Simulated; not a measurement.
Relaxing MnI2

All numbers below come from DFT r2SCAN, scalar-relativistic, plane waves, PAW. (500 eV cutoff, 6×6×4 k-mesh, Gaussian smearing of 0.02 eV, collinear spin)

What was changed: uniaxial strain along a, with b, c and atoms relaxed: +1.0 %.

With moments and this functional the run may sit in a state above the lowest one. Spin-orbit coupling is left out, which matters for the bands and energies of heavy elements.

Command:

```bash
dft run input.yaml --threads 1 --pin off --max-ram 2560MiB --backend cpu --events-out ev --progress --plain --runs-dir out
```

Input:

```yaml
crystal:
  lattice:
    - [4.2001567803, 0.0, 0.0]
    - [-2.1000783902, 3.5924246193, 0.0]
    - [0.0, 0.0, 7.1106754882]
  atoms:
    - { symbol: Mn, position: [0.0, 0.0, 0.0], spin: 5.03 }
    - { symbol: I, position: [0.3333333333, 0.6666666667, 0.2322828211] }
    - { symbol: I, position: [0.6666666667, 0.3333333333, 0.7677171789] }
basis:
  ecutwfc: 500
kpoints:
  mp_grid: { grid: [6, 6, 4] }
hamiltonian:
  xc: r2scan
scf:
  occupations: { method: gaussian, width: 0.02 }
output:
  forces: true
  stress: true
  eigenvalues: true
  populations: true
  write_density: true
  write_potential: true
  elf: true
  volumetric_format: npy
magnetization:
  spin_polarized: true
relax:
  adjacent_minimum: "off"
  f_tol: 0.008
  max_steps: 40
  cell: { stress_tol: 0.015, fix: [a, angles] }
```

F is the free energy. Steps run on the plane waves of an earlier cell, but the last one, and at times one on the way, on a freshly chosen basis, so a repeated geometry can differ a little in energy. The held parts of the cell keep their stress, so P needn't end at zero.

Steps:

| step | F − F(1) (eV) | largest force component (eV/Å) | V (Å³/atom) | P (GPa) |
| --- | --- | --- | --- | --- |
| 1 | 0.0000 | 0.010 | 35.764 | -0.17 |
| 2 | 0.0000 | 0.009 | 35.780 | -0.11 |
| 3 | 0.0000 | 0.001 | 35.776 | -0.13 |
| 4 | 0.0000 | 0.001 | 35.776 | -0.13 |

Relaxed structure:

```
CELL_PARAMETERS angstrom
4.20016 0.00042 0.00000
-2.09972 3.59099 0.00000
0.00000 0.00000 7.11559
ATOMIC_POSITIONS crystal
Mn 0.00000 0.00000 0.00000
I 0.33340 0.66673 0.23191
I 0.66660 0.33327 0.76809
```

It takes space group C2/m (No. 12, monoclinic). Conventional cell: a = 7.182 Å, b = 4.200 Å, c = 7.116 Å, α = 90.00°, β = 90.00°, γ = 90.00°. Around Mn (site symmetry 2/m) lie 6 I at 2.91 to 2.93 Å. I (site symmetry m) is surrounded by 3 Mn at 2.91 to 2.93 Å.

The run converged. The run took 7.4 min on 1 thread of Arm Neoverse V1 (shared host), peak memory 0.95 GiB.